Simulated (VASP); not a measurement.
Here is a VASP 6.6.1 calculation.

run.py

```python
from ase.calculators.vasp import Vasp
from ase.dft.bandgap import bandgap
from ase.io import read

atoms = read('LaSi2Rh2.cif', primitive_cell=True, subtrans_included=False)
calc = Vasp(
    directory='calc',
    xc='lda',
    pp='LDA',
    setups={'base': 'minimal', 'La': '_GW', 'Rh': '_GW', 'Si': '_GW'},
    prec='Accurate',
    encut=550,
    ediff=1e-06,
    ismear=0,
    sigma=0.1,
    lreal=False,
    lasph=True,
    nelm=80,
    algo='Normal',
    isif=2,
    lwave=False,
    lcharg=False,
    kpts=[9, 9, 9],
    gamma=True,
)
atoms.calc = calc

print('energy (eV):', atoms.get_potential_energy())
print('free energy (eV):', atoms.get_potential_energy(force_consistent=True))
print('forces (eV/A):')
print(atoms.get_forces())
print('stress (eV/A^3, Voigt):', atoms.get_stress())
print('Fermi level (eV):', calc.get_fermi_level())
gap, top, bottom = bandgap(calc)
print('band gap (eV):', gap, 'from (spin, k, band)', top, 'to', bottom)
```

Contents of LaSi2Rh2.cif:

```cif
data_LaSi2Rh2
_cell_length_a 4.12364551
_cell_length_b 4.12364551
_cell_length_c 10.34608036
_cell_angle_alpha 90.00000000
_cell_angle_beta 90.00000000
_cell_angle_gamma 90.00000000
_space_group_name_H-M_alt 'I4/mmm'
_space_group_name_Hall '-I 4 2'
_space_group_IT_number 139
loop_
_space_group_symop_operation_xyz
'x,y,z'
'-x,-y,-z'
'-y,x,z'
'y,-x,-z'
'-x,-y,z'
'x,y,-z'
'y,-x,z'
'-y,x,-z'
'x,-y,-z'
'-x,y,z'
'-y,-x,-z'
'y,x,z'
'-x,y,-z'
'x,-y,z'
'y,x,-z'
'-y,-x,z'
'x+1/2,y+1/2,z+1/2'
'-x+1/2,-y+1/2,-z+1/2'
'-y+1/2,x+1/2,z+1/2'
'y+1/2,-x+1/2,-z+1/2'
'-x+1/2,-y+1/2,z+1/2'
'x+1/2,y+1/2,-z+1/2'
'y+1/2,-x+1/2,z+1/2'
'-y+1/2,x+1/2,-z+1/2'
'x+1/2,-y+1/2,-z+1/2'
'-x+1/2,y+1/2,z+1/2'
'-y+1/2,-x+1/2,-z+1/2'
'y+1/2,x+1/2,z+1/2'
'-x+1/2,y+1/2,-z+1/2'
'x+1/2,-y+1/2,z+1/2'
'y+1/2,x+1/2,-z+1/2'
'-y+1/2,-x+1/2,z+1/2'
loop_
_atom_site_label
_atom_site_type_symbol
_atom_site_symmetry_multiplicity
_atom_site_Wyckoff_symbol
_atom_site_fract_x
_atom_site_fract_y
_atom_site_fract_z
_atom_site_occupancy
La1 La 2 a 0.0000000000 0.0000000000 0.0000000000 1
Rh1 Rh 4 d 0.5000000000 0.0000000000 0.2500000000 1
Si1 Si 4 e 0.0000000000 0.0000000000 0.3702586200 1
```

Potentials or basis: VASP PAW LDA potentials, release 64 (La_GW, Rh_GW, Si_GW).

The run is started by

```console
$ python run.py
```

Question: What does it give for the pressure?

Answer: -6.2 GPa.

Question: Predict the band gap on the k mesh.

Answer: None (metal or under the smearing width).

Stress tensor (GPa, compression positive):
```
-6.63  0.00  0.00
 0.00 -6.63  0.00
 0.00  0.00 -5.39
```

The run has no spin-orbit coupling, so splittings on La are missing.

The LDA single point behind this (5 atoms in its input) took 3.4 min of wall time on one MPI rank of Intel Xeon 6975P-C (Granite Rapids). The host was shared, so the time is rough.
